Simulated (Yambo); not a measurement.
RbH:

```
CELL_PARAMETERS angstrom
0.00000 3.01850 3.01850
3.01850 0.00000 3.01850
3.01850 3.01850 0.00000
ATOMIC_POSITIONS crystal
Rb 0.00000 0.00000 0.00000
H 0.50000 0.50000 0.50000
```

Base run:

| Property | Result |
| --- | --- |
| Program | Yambo 5.3.0 |
| Functional | PBEsol |
| Potentials or basis | PseudoDojo 0.4.1 SR PBEsol standard |
| Cutoff | 980 eV |
| Density cutoff | 3918 eV |
| k mesh | 6 × 6 × 6 |
| Occupations | fixed |
| Spin | no spin polarisation |

Its results: band gap on the k mesh, mean-field level 2.73 eV, direct.

**Question.** The run is repeated on the same cell with these changes: functional from PBEsol to LDA; potentials or basis from PseudoDojo 0.4.1 SR PBEsol standard to PseudoDojo 0.4.1 SR LDA standard; cutoff from 980 eV to 1007 eV; density cutoff from 3918 eV to 4027 eV. What comes out?

**Answer.** Band gap on the k mesh, mean-field level 2.54 eV, direct.

A k mesh can miss the band edges.

Timing: of two timed runs behind this (inputs of 2 atoms), the shorter took 2.2 s of wall time and the longer 2.5 s, on one thread of Arm Neoverse V1. The hosts were shared with other jobs, which can slow a run. The ground-state runs before Yambo's aren't counted.
